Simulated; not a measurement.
A (001) slab of PtSe2 (P-3m1 (No. 164)), 7 planes, outer planes Pt (top) and Pt (bottom), with 7 atoms (Pt3Se4) in a surface cell of A = 12.246 Å², as cut from the bulk:

```
CELL_PARAMETERS angstrom
3.76031 0.00000 0.00000
-1.88015 3.25652 0.00000
0.00000 0.00000 24.72648
ATOMIC_POSITIONS crystal
Pt 0.00000 0.00000 0.30332
Se 0.33333 0.66667 0.35461
Se 0.66667 0.33333 0.44871
Pt 0.00000 0.00000 0.50000
Se 0.33333 0.66667 0.55129
Se 0.66667 0.33333 0.64539
Pt 0.00000 0.00000 0.69668
```

Theory: DFT PBEsol, scalar-relativistic, plane waves, PAW. Plane waves to 420 eV, a k mesh through Γ of 9×9×1 on the computed 7-atom cell and Gaussian smearing (0.10 eV); no spin polarisation. The cell repeats along c with a dipole correction in the vacuum.

The relaxed slab holds 2 formula units of PtSe2 and 1 further Pt. Against those formula units in the bulk and the further Pt in its standard state it lies 2.704 eV higher. The formation energy of PtSe2 from the standard states is -1.234 eV a formula unit (uncorrected, no zero-point or thermal terms).

Task: Over what range can the chemical potential of Pt vary, and what is the surface energy at both ends?

Result: In contact with the bulk, μ(Pt) + 2μ(Se) is fixed. With Δμ counted from the standard states, Δμ(Pt) ≤ 0 keeps elemental Pt from forming, and Δμ(Se) ≤ 0 requires Δμ(Pt) ≥ ΔH = -1.234 eV. Other compounds of Pt and Se can narrow this range. Then γ, the mean of both faces, = [2.704 eV − 1.00·Δμ(Pt)]/(2A). At the Pt-rich end (Δμ = 0): 2.704/(2 × 12.246) × 16.02 = 1.77 J/m². At the Pt-poor end: (2.704 + 1.234)/(2 × 12.246) × 16.02 = 2.58 J/m².

Task: How does its energy depend on growth conditions?

Result: It carries an excess of Pt, so its energy falls by 0.65 J/m² for each eV that μ(Pt) rises: Pt-rich conditions lower it; whether it appears depends on the other terminations.

Time and hardware: 6 of the runs behind this took 1.6 s to 3.7 min of wall time each (median 23 s), on 1 to 4 threads of Arm Neoverse V2 or Intel Xeon at 2.7 GHz (where recorded). For example: PBEsol single point (2 runs, 3 to 7 atoms), 6.7 to 39 s each on one thread; PBEsol cell relaxation (3 atoms), 80 s on one thread; PBEsol relaxation (7 atoms), 3.7 min on one thread. The times give a sense of scale, and aren't a controlled comparison. Some hosts were shared, so the times are rough. The program was a development build.
